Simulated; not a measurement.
# CrB2 (P6/mmm): equation of state

Aim: energy against volume of CrB2 in PBE, for its equilibrium volume and stiffness.

Everything below comes from runs of the program. Logs are shortened: lines on timing, memory, paths and dates and some standing lists are left out, and cuts for length are marked.

## Step 1: The crystal as given

Symmetry: P6/mmm, No. 191, hexagonal system. Conventional cell: a = 2.970 Å, b = 2.970 Å, c = 3.070 Å, α = 90.00°, β = 90.00°, γ = 120.00°. Around Cr (site symmetry 6/mmm) lie 12 B at 2.30 Å. B (site symmetry -6m2) has 3 B at 1.71 Å as nearest neighbours.

## Step 2: Equation of state, PBE, collinear spin, ferromagnetic start

Potentials or basis: all-electron LAPW, scalar-relativistic.

This step only gathers the single runs of the series.

Results:

| Quantity | Value |
| --- | --- |
| Equilibrium volume | 7.67 Å³/atom |
| Bulk modulus at fixed shape and positions | 254 GPa |
| Pressure derivative of the bulk modulus | 6.0 (rough: it moves with the points fitted) |

Energy against volume, from the lowest point:
| volume (Å³/atom) | energy (meV/atom) |
| --- | --- |
| 7.348 | 12.14 |
| 7.505 | 3.19 |
| 7.661 | 0.00 |
| 7.817 | 1.93 |
| 7.974 | 8.38 |
| 8.130 | 18.82 |
| 8.286 | 32.27 |

Caveat: the cell was scaled at fixed shape and fractional positions, which overstates the stiffness of a crystal with free parameters, most of all of layers and chains.

Run time: the PBE equation of state behind this (3 atoms in its input) needed 81 s (wall time) on 4 threads of Arm Neoverse V1. The host was shared, so the time is rough. The program was a development build.
